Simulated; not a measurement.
# SrAlSi: enthalpy under pressure, worked through

Level of theory: DFT PBE, scalar-relativistic, plane waves, PAW. (420 eV cutoff, 12×12×10 k-mesh, Gaussian smearing of 0.10 eV, no spin polarisation)

Reference structure (relaxed):

```
CELL_PARAMETERS angstrom
4.26892 0.00000 0.00000
-2.13446 3.69699 0.00000
0.00000 0.00000 4.74055
ATOMIC_POSITIONS crystal
Sr 0.00000 0.00000 0.00000
Al 0.66667 0.33333 0.50000
Si 0.33333 0.66667 0.50000
```

Cell and atoms were relaxed at each target pressure within the start's symmetry (P-6m2), at zero temperature; other phases can be more stable under pressure. H = E + PV with P the target; E is the free energy at the smearing used, whose derivative the pressure is, per atom and counted from zero pressure. The mesh named is that at zero pressure; some other pressures ran on another.

| P (GPa) | V (Å³/atom) | E − E0 (meV) | H − H0 (meV) |
| --- | --- | --- | --- |
| 0 | 24.939 | 0.0 | 0.0 |
| 1 | 24.470 | 1.4 | 154.1 |
| 4 | 23.228 | 20.1 | 600.0 |
| 12 | 20.954 | 129.1 | 1698.5 |
| 25 | 18.642 | 388.6 | 3297.5 |
| 50 | 14.945 | 1165.8 | 5829.8 |
| 90 | 12.735 | 2092.3 | 9246.1 |

Question: Thermodynamics gives dH/dP = V along a relaxed path. Integrate V over P by the trapezoid rule and compare with the computed enthalpies.

Answer: With 1 eV/Å³ = 160.22 GPa, each step adds the mean volume times ΔP / 160.22:
```
P (GPa)  ∫V dP (meV) H − H0 (meV) difference (meV)
      1        154.2         154.1               0.1
      4        600.8         600.0               0.8
     12       1703.8        1698.5               5.3
     25       3310.2        3297.5              12.7
     50       5930.6        5829.8             100.8
     90       9385.9        9246.1             139.8
```

The rule runs 139.8 meV high at 90 GPa. Between 25 and 50 GPa the cell collapses within the same symmetry (a 4.03 → 4.18 Å, b 4.03 → 4.18 Å, c 3.97 → 2.97 Å), so V falls steeply somewhere between these two points, and the points alone don't tell where.

Question: At 90 GPa, how much of the enthalpy change is stored energy and how much is the PV term?

Answer: E rises by 2092 meV/atom and PV is 90 × 12.735 / 160.22 = 7154 meV/atom, so PV makes 77 % of ΔH. So between rival structures at high pressure a small difference in volume can outweigh the difference in energy: 1 % of this volume is worth 71.5 meV/atom at this pressure.

Question: What bulk modulus do the lowest pressures give, and how is the compression shared among the axes?

Answer: From the pressures that the runs reached, -1.00 GPa (25.480 Å³) and 0.98 GPa (24.470 Å³), B = −ΔP/Δln V = 1.98 / 0.0404 = 49 GPa, a mean over that range. The linear compressibilities −Δln(length)/ΔP are 4.42 along a, 4.42 along b, 11.59 along c (in TPa⁻¹). With fixed angles they add up to 1/B: 20.43 against 20.43. Softest: c, at 57 % of the volume change per axis.

Timing: 8 of the runs behind this (inputs of 3 atoms) took 14 to 42 s of wall time each (median 20 s), on one thread (processor not recorded). Among them: PBE cell relaxation, 42 s. The program was a development build.
